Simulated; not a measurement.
Crystal: CuPt.

```
Pt Cu
1.0
     1.36230    0.78652    4.24445
    -1.36230    0.78652    4.24445
     0.00000   -1.57305    4.24445
Pt Cu
1 1
Direct
  0.50000 0.50000 0.50000
  0.00000 0.00000 0.00000
```

The cell comes from a database or a generator and needn't be the stable form of this composition.

Base run:

| Property | Result |
| --- | --- |
| Program | unnamed code |
| Functional | PBEsol |
| Potentials or basis | all-electron LAPW, non-relativistic |
| Cutoff | 287 eV |
| Density cutoff | 1149 eV |
| Basis error allowed | 0.001 eV/atom |
| k mesh | 11 × 11 × 11 |
| Occupations | fermi-dirac, width 0.05 eV |
| Spin | no spin polarisation |

Its results: pressure 17.1 GPa.

**Question.** The run is repeated on the same cell with these changes: potentials or basis from all-electron LAPW, non-relativistic to all-electron PAW datasets made for the crystal. What comes out?

**Answer.** Pressure -3.9 GPa.

Caveats: relativity is left out, which matters for the heavier elements (some runs).

Not every run made on this cell is shown here.

Timing: of two timed runs behind this (PBEsol band structure; inputs of 2 atoms), the shorter needed 23 s of wall time and the longer 63 s, on one thread of Arm Neoverse V2. The hosts were shared, and the program was a development build.
